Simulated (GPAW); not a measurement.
**GaP in GPAW: the effect of volume scale**

GaP:

```
Ga P
1.0
     3.76329    0.00000    0.00000
    -1.88165    3.25911    0.00000
     0.00000    0.00000    6.20365
Ga P
2 2
Direct
  0.33333 0.66667 0.00005
  0.66667 0.33333 0.50005
  0.33333 0.66667 0.37395
  0.66667 0.33333 0.87395
```

Measurements of this composition are mostly on another form, of space group No. 216.

Alike in all runs:

* Program: GPAW 26.7.0
* Task: dielectric tensor
* Functional: PBE
* Potentials or basis: GPAW PAW data sets (gpaw-data 1.2.1)
* Cutoff: 500 eV
* Basis: pw
* k mesh: 7 × 7 × 4
* Occupations: fermi-dirac, width 0.001 eV
* Spin: no spin polarisation

```tsv
volume scale	gap on the mesh (eV)	dielectric constant (mean)
0.94	1.51	8.91
0.96	1.52	8.98
0.98	1.47	9.06
1	?	?
1.02	1.36	9.27
1.04	1.31	9.40
1.06	1.26	9.55
```

What does the run with volume scale 1 give?

gap on the mesh 1.41 eV; dielectric constant 9.16 mean.

Worked out: A parabola through the other rows of the gap on the mesh, of slope -2.29 eV per unit of volume scale there, gives 1.42 eV, against the run's 1.41. A parabola through the other rows of the dielectric constant, of slope 5.3  per unit of volume scale there, gives 9.16 , against the run's 9.16.

Caveats: the long-wavelength limit can be off by a per cent or two.

A k mesh can miss the band edges.

Timing: 7 timed runs behind this (inputs of 4 atoms) took 6.1 to 8.8 min of wall time each (median 6.9 min), on one thread of Arm Neoverse V1. The hosts were shared, so the times are rough.
